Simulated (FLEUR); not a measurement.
CrBr2:

```
Br Cr
1.0
     3.74467   -1.83106    0.00000
     3.74467    1.83106    0.00000
    -0.72685    0.00000    6.46595
Br Cr
2 1
Direct
  0.35423 0.35423 0.76677
  0.64577 0.64577 0.23323
  0.00000 0.00000 0.00000
```

The cell is a database's computed one.

Base run:

```yaml
Program: FLEUR MaX-R8.1 (later development tree)
Functional: LDA
Potentials_or_basis: all-electron
Basis: FLAPW
Kmax: 4.39 1/bohr
k_mesh: 8 × 8 × 4
Occupations: fermi-dirac, width 0.05 eV
Spin: collinear spin, ferromagnetic start
Starting_moments: "[0.0, 0.0, 3.001] μB"
```

Its results: band gap on the k mesh 0.27 eV, indirect (least direct gap 0.48 eV); net moment 4.00 μB per cell; site moments Br -0.01; Cr +3.53 μB.

Task: The run is repeated on the same cell with these changes: functional from LDA to r2SCAN. What comes out?

Result: Band gap on the k mesh 1.08 eV, indirect (least direct gap 1.27 eV); net moment 4.00 μB per cell; site moments Br -0.02; Cr +3.61 μB.

r2SCAN gives the wider gap, since meta-GGAs in the generalised Kohn-Sham scheme recover part of the derivative discontinuity.

Caveats: the meta-GGA is that of a development version, with a GGA for the radial functions and cores and without core tails (some runs).

Not every run made on this cell is shown here.

Wall times with 3 atoms in the input: LDA band structure, 4.3 min on 4 MPI ranks of Intel Xeon Platinum 8375C (Ice Lake); r2SCAN band structure, 12 min on 4 MPI ranks of Arm Neoverse N1. Each time covers all that its run computed. The hosts were shared with other jobs, which can slow a run.
